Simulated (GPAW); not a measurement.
# FeO (I4/mmm) in GPAW: equation of state

Aim: energy against volume of FeO in PBEsol, for its equilibrium volume and stiffness.

All numbers are computed with GPAW 26.7.0; they aren't measurements. Logs are shortened: lines on timing, memory, paths and dates and some standing lists are left out, and cuts for length are marked. The log counts tension as positive stress, the text compression.

**1. Starting point**

The structure is tetragonal, space group I4/mmm (No. 139). Conventional cell: a = 3.204 Å, b = 3.204 Å, c = 4.167 Å, α = 90.00°, β = 90.00°, γ = 90.00°. Fe (site symmetry 4/mmm) is surrounded by 6 O at 2.08 to 2.27 Å. O (site symmetry 4/mmm) has 6 Fe at 2.08 to 2.27 Å as nearest neighbours.

The cell comes from a database or a generator and needn't be the stable form of this composition.

**2. Equation of state, PBEsol, collinear spin, ferromagnetic start**

File run.py:

```python
from ase import Atoms
from ase.eos import EquationOfState
from ase.io import Trajectory
from ase.units import GPa
from ase.parallel import parprint
from gpaw import GPAW, PW, setup_paths

setup_paths.insert(0, '.')

atoms = Atoms(['Fe', 'O'],
              cell=[[-1.602103413, 1.602103413, 2.08339225],
                    [1.602103413, -1.602103413, 2.08339225],
                    [1.602103413, 1.602103413, -2.08339225]],
              scaled_positions=[[0.0, 0.0, 0.0],
                                [0.5, 0.5, 0.0]],
              pbc=True)
atoms.set_initial_magnetic_moments([3.0, 0.0])

traj = Trajectory('eos.traj', 'w')
volumes, energies = [], []
for x in [0.94, 0.96, 0.98, 1.0, 1.02, 1.04, 1.06]:
    a = atoms.copy()
    a.set_cell(atoms.cell * x**(1 / 3), scale_atoms=True)
    calc = GPAW(mode=PW(800),
                xc='PBEsol',
                kpts={'size': (12, 12, 12), 'gamma': True},
                occupations={'name': 'fermi-dirac', 'width': 0.05},
                nbands=17,
                convergence={'density': 1e-05, 'energy': 1e-05},
                maxiter=150,
                txt=f'eos-{x:.2f}.txt')
    a.calc = calc
    energies.append(a.get_potential_energy(force_consistent=True))
    volumes.append(a.get_volume())
    p = -a.get_stress()[:3].mean() / GPa
    calc.write(f'eos-{x:.2f}.gpw')
    traj.write(a)
    parprint(f'{x:.2f} {volumes[-1]:10.4f} A^3 {energies[-1]:14.6f} eV {p:9.3f} GPa', flush=True)

v0, e0, B = EquationOfState(volumes, energies, eos='birchmurnaghan').fit()
parprint(f'V0 = {v0:.4f} A^3, E0 = {e0:.6f} eV, B0 = {B / GPa:.2f} GPa')
```

Potentials or basis: PAW data sets generated in the run's folder for this functional, pw.

Command:

```console
$ gpaw-setup -f PBEsol Fe O
$ OMP_NUM_THREADS=1 mpirun -n 4 gpaw python run.py
```

Log:

```text
__  _  _
 | _ |_)|_||  |
 |__||  | ||/\| - 26.7.0

Input parameters:
  mode=PW(ecut=800.0),
  convergence={'density': 1e-05, 'energy': 1e-05},
  kpts=MonkhorstPack(size=(12, 12, 12), gamma=True),
  maxiter=150,
  nbands=17,
  occupations=Occupations(name='fermi-dirac', width=0.05),
  xc=XC(name='PBEsol')

Diagonalizing LCAO Hamiltonian
Converting LCAO to pw mode

       O

       Fe

Atoms  # Å, Bohr magnetons
|   | symbol |        x |        y |        z |    initial magnetic moments |
|---|--------|----------|----------|----------|-----------------------------|
| 0 |     Fe | 0.000000 | 0.000000 | 0.000000 | ( 0.0000,  0.0000,  3.0000) |
| 1 |      O | 0.000000 | 0.000000 | 2.040862 | ( 0.0000,  0.0000,  0.0000) |

Unit cell  # Å
| periodic |         x |         y |         z |  lengths |     angles |
|----------|-----------|-----------|-----------|----------|------------|
|      yes | -1.569398 |  1.569398 |  2.040862 | 3.015152 | 117.267883 |
|      yes |  1.569398 | -1.569398 |  2.040862 | 3.015152 | 117.267883 |
|      yes |  1.569398 |  1.569398 | -2.040862 | 3.015152 |  94.801117 |

Number of symmetries: 16
Symmetry operations  # r_c * U_cc + t_c -> r_c
|    | kind |            matrix            |
|----|------|------------------------------|
|  0 |  σ   |  1, 1, 1,  0, 0,-1,  0,-1, 0 |
|  1 |  C4  |  1, 1, 1,  0, 0,-1, -1, 0, 0 |
|  2 |  E   |  1, 0, 0,  0, 1, 0,  0, 0, 1 |
|  3 |  σ   |  1, 0, 0,  0, 1, 0, -1,-1,-1 |
|  4 |  σ   |  0, 1, 0,  1, 0, 0,  0, 0, 1 |
|  5 |  C2  |  0, 1, 0,  1, 0, 0, -1,-1,-1 |
|  6 |  C2  |  0, 0, 1, -1,-1,-1,  1, 0, 0 |
|  7 |  S4  |  0, 0, 1, -1,-1,-1,  0, 1, 0 |
|  8 |  C4  |  0, 0,-1,  1, 1, 1,  0,-1, 0 |
|  9 |  σ   |  0, 0,-1,  1, 1, 1, -1, 0, 0 |
| 10 |  σ   |  0,-1, 0, -1, 0, 0,  1, 1, 1 |
| 11 |  C2  |  0,-1, 0, -1, 0, 0,  0, 0,-1 |
| 12 |  C2  | -1, 0, 0,  0,-1, 0,  1, 1, 1 |
| 13 |  i   | -1, 0, 0,  0,-1, 0,  0, 0,-1 |
| 14 |  S4  | -1,-1,-1,  0, 0, 1,  1, 0, 0 |
| 15 |  C2  | -1,-1,-1,  0, 0, 1,  0, 1, 0 |

BZ-sampling:
  Number of BZ points: 1728
  Number of IBZ points: 163

  Monkhorst-Pack size: [12, 12, 12]
  Monkhorst-Pack shift: [0.041666666666666664, 0.041666666666666664, 0.041666666666666664]

K-points  # in reciprocal-cell coordinates
|     |                                coordinates |     weight |
|-----|--------------------------------------------|------------|
|   0 | ( -0.00000000,  -0.00000000,  -0.00000000) | 0.00057870 |
|   1 | (  0.08333333,  -0.08333333,  -0.00000000) | 0.00231481 |
|   2 | (  0.08333333,  -0.08333333,   0.08333333) | 0.00231481 |
|   3 | (  0.08333333,  -0.00000000,  -0.00000000) | 0.00462963 |
|   4 | (  0.08333333,   0.08333333,  -0.08333333) | 0.00115741 |
|   5 | (  0.16666667,  -0.16666667,  -0.00000000) | 0.00231481 |
|   6 | (  0.16666667,  -0.16666667,   0.08333333) | 0.00462963 |
|   7 | (  0.16666667,  -0.16666667,   0.16666667) | 0.00231481 |
|   8 | (  0.16666667,  -0.08333333,  -0.00000000) | 0.00925926 |
|   9 | (  0.16666667,  -0.08333333,   0.08333333) | 0.00462963 |
| ... |                                            |            |
| 162 | (  0.50000000,   0.50000000,   0.50000000) | 0.00057870 |

Plane wave coefficients: 1051
Cutoff: 800.0 eV

Spin-components: 2 (collinear spins)
Bands:           17
Projectors:      11
Spin-degeneracy: 1
Datatype:        complex128

Parallelization:
  kpt:    4
  domain: 1
  band:   1

Density:
  Valence electrons: 14.0
  Components: 2
  Grid points: [20 20 20]
  Charge: 0.0  # |e|

Potential:
  Grid points: [20 20 20]

species:
  Fe:
    name:    Iron
    Z:       26.0
    valence: 8
    core:    18
    charge:  0.0  # [|e|]
    compensation charges:
      type: gauss
      rc: 0.33  # [Å]
      lmax: 2
    cutoffs:
      filter: 2.06  # [Å]
      core: 2.67  # [Å]
    projectors
    | kind |    occ | energy [eV] | rcut [Å] |
    |------|--------|-------------|----------|
    |   4s |  2.000 |      -5.310 |    1.164 |
    |   4p |  0.000 |      -1.300 |    1.058 |
    |   3d |  6.000 |      -7.529 |    1.058 |
    |    s |        |      21.902 |    1.164 |
    |    p |        |      25.911 |    1.058 |
    |    d |        |      19.682 |    1.058 |

    Using partial waves for Fe as LCAO basis

  O:
    name:    Oxygen
    Z:       8.0
    valence: 6
    core:    2
    charge:  0.0  # [|e|]
    compensation charges:
      type: gauss
      rc: 0.21  # [Å]
      lmax: 2
    cutoffs:
      filter: 1.17  # [Å]
      core: 0.83  # [Å]
    projectors
    | kind |    occ | energy [eV] | rcut [Å] |
    |------|--------|-------------|----------|
    |   2s |  2.000 |     -23.808 |    0.688 |
    |   2p |  4.000 |      -8.972 |    0.598 |
    |    s |        |       3.404 |    0.688 |
    |    p |        |      18.239 |    0.598 |
    |    d |        |       0.000 |    0.619 |

    Using partial waves for O as LCAO basis

Reference energy: -36621.116537  # eV

eigensolver:
  PPCG
  Converge bands: occupied
  niter=2

density mixing:
  MSR1-Mixer
  Pratt-step length: 0.05
  Maximum mixing coefficient: 0.75
  Old densities: 10
  SVD Regularization: 0.005
  Good broyden scale: 1.0
  Trust region scale: 1.0
  Backstep threshold: 4.0
  History deletion threshold: 6.0
  Fourier metric: weight=20.0, sigma=0.015

occupation numbers:
  Fermi-Dirac:
    width: 0.0500  # eV

poisson solver:
  ecut: 6400.0  # eV

xc functional:
  name: PBEsol with 2 nearest neighbor stencil

convergence criteria:
- Maximum integral of absolute [dens]ity change: 1e-05 electrons / valence electron
- Maximum [total energy] change in last 3 cyles: 1e-05 eV / valence electron
- Maximum integral of absolute [eigenst]ate change: 4e-08 eV^2 / valence electron
maximum number of iterations: 150

SCF iterations
|iter     | |      energy | eigst |  dens |  magmom |
|---------|-|-------------|-------|-------|---------|
|iter:   1| |  -17.201060 | -0.05 |       |  +3.0023|
|iter:   2| |  -17.004335 | -2.04 | -0.75 |  +3.0508|
|iter:   3| |  -16.708139 | -1.84 | -0.79 |  +3.4888|
|iter:   4| |  -16.758658 | -2.99 | -1.25 |  +3.7433|
|iter:   5| |  -16.776411 | -2.93 | -1.55 |  +3.9954|
|iter:   6| |  -16.776680 | -4.44 | -2.32 |  +3.9910|
|iter:   7| |  -16.776576 | -5.05 | -2.61 |  +3.9892|
|iter:   8| |  -16.776640c| -5.63 | -2.97 |  +3.9960|
|iter:   9| |  -16.776641c| -6.72 | -3.50 |  +3.9935|
|iter:  10| |  -16.776642c| -7.99c| -4.07 |  +3.9942|
|iter:  11| |  -16.776643c| -7.91c| -4.81 |  +3.9941|
|iter:  12| |  -16.776643c| -9.11c| -5.55c|  +3.9942|

Converged in 12 steps
Energy contributions relative to reference atoms: (reference = -36621.116537)

Energy contributions:
  Kinetic:          25.398305
  Coulomb:         -22.577401
  Zero:              0.257769
  External:          0.000000
  Xc:              -19.849348
  Entropy:          -0.011938
  Spinorbit:         0.000000
  ----------------------------
  Free energy:     -16.782612
  Extrapolated:    -16.776643

dipole moment: (-8.186846, -8.186846, 0.812710)  # |e|*Ang

Total magnetic moment: (0.000000, 0.000000, 3.994175)

Local magnetic moments
|        x |        y |        z |
|----------|----------|----------|
| 0.000000 | 0.000000 | 3.522779 |  # Fe   0
| 0.000000 | 0.000000 | 0.240265 |  # O    1

Fermi level: 9.080
Eigenvalues  # (at kpt = [-0.000, -0.000, -0.000])
| band index |      eig [eV] | occ [0-1] |      eig [eV] | occ [0-1] |
|------------|---------------|-----------|---------------|-----------|
|          0 |       -11.735 |     1.000 |       -11.178 |     1.000 |
|        ... |               |           |               |           |
|          2 |         5.106 |     1.000 |         5.788 |     1.000 |
|          3 |         5.106 |     1.000 |         5.788 |     1.000 |
|          4 |         5.168 |     1.000 |         8.233 |     1.000 |
|          5 |         5.168 |     1.000 |         8.233 |     1.000 |
|          6 |         5.302 |     1.000 |         8.579 |     1.000 |
|          7 |         5.445 |     1.000 |         8.775 |     0.998 |
|          8 |         5.453 |     1.000 |         9.067 |     0.562 |
|          9 |         9.072 |     0.540 |        10.341 |     0.000 |
|         10 |        24.246 |     0.000 |        24.261 |     0.000 |
|         11 |        25.857 |     0.000 |        26.789 |     0.000 |
|         12 |        25.857 |     0.000 |        26.930 |     0.000 |
|         13 |        25.908 |     0.000 |        26.930 |     0.000 |
|         14 |        28.276 |     0.000 |        29.909 |     0.000 |
|         15 |        28.276 |     0.000 |        29.909 |     0.000 |
|         16 |        30.889 |     0.000 |        32.109 |     0.000 |

No gap
No difference between direct/indirect transitions

Stress tensor  # eV/Ang^3
|        x |        y |         z |
|----------|----------|-----------|
| 0.054376 | 0.000000 |  0.000000 |
| 0.000000 | 0.054376 |  0.000000 |
| 0.000000 | 0.000000 | -0.010048 |

# Writing to eos-0.94.gpw (mode='')
```

It took 4.2 min on 4 MPI ranks of Arm Neoverse V1, shared host; peak memory 0.36 GiB.

Results:

```
Equilibrium volume                        : 9.82 Å³/atom (rough: see the caveat)
Bulk modulus at fixed shape and positions : 210 GPa (rough)
```

Energy against volume, from the lowest point:
| volume (Å³/atom) | energy (meV/atom) |
| --- | --- |
| 10.053 | 0.00 |
| 10.267 | 8.68 |
| 10.481 | 21.95 |
| 10.695 | 39.43 |
| 10.909 | 60.47 |
| 11.123 | 84.68 |
| 11.337 | 111.67 |

Caveat: the minimum lies near or beyond the end of the volumes run; the cell was scaled at fixed shape and fractional positions, which overstates the stiffness of a crystal with free parameters, most of all of layers and chains.
